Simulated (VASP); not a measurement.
# Thermostat: 13 tests in VASP, anharmonic free energy by thermodynamic integration

In 13 series on 13 materials only this choice changed; each option is compared with the first row's run of the same material. Wanted: anharmonic free energy within 1 meV/atom.

| Thermostat | Runs | Within half of the tolerance | Further off | No result |
|---|---|---|---|---|
| Nose-Hoover chain | 13 | 13 | 0 | 0 |
| CSVR | 13 | 9 | 3 | 1 |
| Andersen | 13 | 8 | 4 | 1 |
| Langevin | 13 | 9 | 4 | 0 |
| Nose-Hoover | 13 | 1 | 12 | 0 |

«Nose-Hoover» is the riskiest: 12 of its 13 runs are further off or give no result. A miss can also stem from a series' other settings, which are as loose as its accuracy allows.

No result from «CSVR»: GaSb (F-43m); «Andersen»: GaSb (F-43m).

Materials: AlN, BAs, BN, C, GaN, GaP, GaSb, InP, MgO, MoTe₂, PtSe₂, SiC, ZrSi₂.

Time and hardware: 13 timed runs behind this (inputs of 48 to 64 atoms) took 7.3 min to 3.3 h of wall time each (median 32 min), on 4 to 8 MPI ranks of various AMD EPYC and Intel Xeon processors. The hosts were shared with other jobs.
